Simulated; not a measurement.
Cu3Pd: single point with PBEsol0

Crystal: Cu3Pd.

```
Pd Cu
1.0
     3.69000    0.00000    0.00000
     0.00000    3.69000    0.00000
     0.00000    0.00000    3.69000
Pd Cu
1 3
Cartesian
  0.0000 0.0000 0.0000
  1.8450 1.8450 0.0000
  1.8450 0.0000 1.8450
  0.0000 1.8450 1.8450
```

- Program: an electronic-structure code
- Task: single point
- Functional: PBEsol0
- Potentials or basis: built-in PAW
- Cutoff: 420 eV (not typed: the program's choice for these potentials)
- k mesh: 4 × 4 × 4
- Occupations: fermi-dirac, width 0.05 eV
- Spin: no spin polarisation

- Pressure: -3.5 GPa
- Band gap on the k mesh: none (metal or under the smearing width)

Levels at points of the mesh, in eV from the Fermi level:
| k point | band 34 | band 35 | band 36 | band 37 | band 38 | band 39 | band 40 | band 41 |
| --- | --- | --- | --- | --- | --- | --- | --- | --- |
| (0.00, 0.00, 0.00) | -2.13 | -1.41 | -1.41 | -1.41 | 2.99 | 2.99 | 2.99 | 9.78 |
| (0.00, 0.00, -0.50) | -3.16 | -2.63 | -2.57 | -2.53 | -1.48 | 8.40 | 8.40 | 8.66 |
| (0.00, -0.50, -0.50) | -3.02 | -2.88 | -2.88 | -0.45 | -0.45 | 1.59 | 1.79 | 10.90 |
| (-0.50, -0.50, -0.50) | -2.05 | -1.78 | -1.78 | -0.79 | 0.44 | 0.44 | 0.44 | 6.31 |

It took 26 s on 1 × NVIDIA H100 80GB HBM3 with 2 threads of AMD EPYC 7R13 Processor (Zen 3) (shared host), peak memory 1.9 GiB.

Caveat: the k mesh is coarse (spacing up to 0.43 Å⁻¹), so the values aren't converged, least of all with exact exchange; the pressure holds a Pulay correction of +0.3 GPa for the finite cutoff; the PAW data sets come from PBE, with cores solved anew for the run's functional, which leaves a small shift of forces and pressure; the thresholds are loose for stress.
